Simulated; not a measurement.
# Computed properties of CaC2 (Immm)

All numbers come from an electronic-structure code. Spin-unpolarised throughout; all numbers are computed.

Structure: CaC2 (Immm) from a database structure, at its r2SCAN minimum. Space group Immm (No. 71), orthorhombic; a = 3.779 Å, b = 4.871 Å, c = 5.330 Å in the conventional setting, 16.35 Å³ an atom. Ca has 8 C at 2.62–2.74 Å; C has 1 C at 1.25 Å and 4 Ca at 2.62–2.74 Å.

```
CELL_PARAMETERS angstrom
-1.88934 2.43537 2.66495
1.88934 -2.43537 2.66495
1.88934 2.43537 -2.66495
ATOMIC_POSITIONS crystal
Ca 0.00000 0.00000 0.00000
C 0.37182 0.50000 0.87182
C 0.62818 0.50000 0.12818
```

Relaxed lattice by functional, symmetry kept:

| functional | k mesh | a (Å) | b (Å) | c (Å) | volume (Å³/atom) |
| --- | --- | --- | --- | --- | --- |
| PBE | 8×8×8 | 3.787 | 4.887 | 5.356 | 16.52 |
| r2SCAN | 8×8×8 | 3.779 | 4.871 | 5.330 | 16.35 |
| PBEsol | 8×8×8 | 3.733 | 4.844 | 5.261 | 15.86 |
| LDA | 8×8×8 | 3.680 | 4.796 | 5.179 | 15.24 |
| HSE06 | 6×6×6 | 3.785 | 4.867 | 5.344 | 16.41 |

Gaps on the r2SCAN cell, each the least over its mesh and the special points:

| level | k mesh | gap (eV) | kind | edges | least direct gap (eV) | rough cost |
| --- | --- | --- | --- | --- | --- | --- |
| LDA | 8×8×8 | 2.24 | indirect | (0.266, -0.271, 0.271) → Γ | 2.57 | 4 core-seconds |
| PBE | 8×8×8 | 2.38 | indirect | Γ–Y₀ (0.60) → Γ | 2.69 | 4 core-seconds |
| r2SCAN | 8×8×8 | 2.75 | indirect | (0.266, -0.271, 0.271) → Γ | 2.98 | 9 core-seconds |
| HSE06 | 6×6×6 | 3.78 | direct | Γ | 3.78 | 110 core-seconds |
| DDH-PBE0 | 6×6×6 | 4.59 | direct | Γ | 4.59 | 2 core-minutes |
| PBE0 | 6×6×6 | 4.52 | direct | Γ | 4.52 | 110 core-seconds |
| r2SCAN0 | 6×6×6 | 4.70 | direct | Γ | 4.70 | 2.5 core-minutes |
| Hartree-Fock | 6×6×6 | 10.24 | direct | Γ | 10.24 | 2 core-minutes |
| G0W0@PBE (146 empty bands, 120 eV, 6×6×6) | 6×6×6 | 4.46 | – | (1/6, -1/3, 1/3) → Γ (mesh) | – | 7 core-minutes |

PBE: smearing of 0.02 eV; the others have fixed occupations.
Wave cutoffs: 420 eV, 500 eV (r2SCAN, r2SCAN0).
Points off the special ones are mesh points or PBE's searched band edges, reused at the other levels.
The G0W0 gap is PBE's gap over the path plus the quasiparticle shift read on the mesh. No extrapolation in bands, cutoff or mesh was made for G0W0.
Costs come from shared machines and give only the order; PBE's includes the band path. The runs had 2 threads of Arm Neoverse V2 (shared host).

With HSE06 the gap is 3.78 eV and direct, at Γ.

Set against the finite-basis gap of 4.46 eV from G0W0@PBE (146 empty bands, 120 eV, 6×6×6), the closest functional is PBE0, which differs by +0.06 eV, at about 12 times r2SCAN's cost; G0W0 itself took about 50 times r2SCAN's cost. The others: DDH-PBE0 +0.13, r2SCAN0 +0.24, HSE06 -0.68, r2SCAN -1.71, PBE -2.08, LDA -2.22, Hartree-Fock +5.78 eV. The yardstick's own error is a tenth of an eV or more. r2SCAN covers 26 % of the step from PBE to HSE06, while HSE06 needs about 12 times r2SCAN's cost (on a coarser mesh). The levels disagree on the kind of gap: direct with HSE06, DDH-PBE0, PBE0, r2SCAN0, Hartree-Fock; indirect with LDA, PBE, r2SCAN.

On the PBEsol cell (a = 3.733 Å, b = 4.844 Å, c = 5.261 Å), with PBEsol: The zone-centre optical frequencies run from 220 to 1885 cm⁻¹, none imaginary (the rest of the zone wasn't tested). The long-range field leaves the highest mode where it is. The clamped-ion dielectric constant comes out as 3.58, 4.66 and 3.88 along x, y and z. With the ions relaxed, ε⁰ is 8.5, 10.3 and 9.2 along x, y and z. Born charges, averaged over directions: Ca +2.34, C -1.17 e.

Coordinates of k points refer to the reciprocal vectors of the primitive cell of the runs.

The meshes of the hybrids are coarse, so their gaps aren't converged to the digits shown.
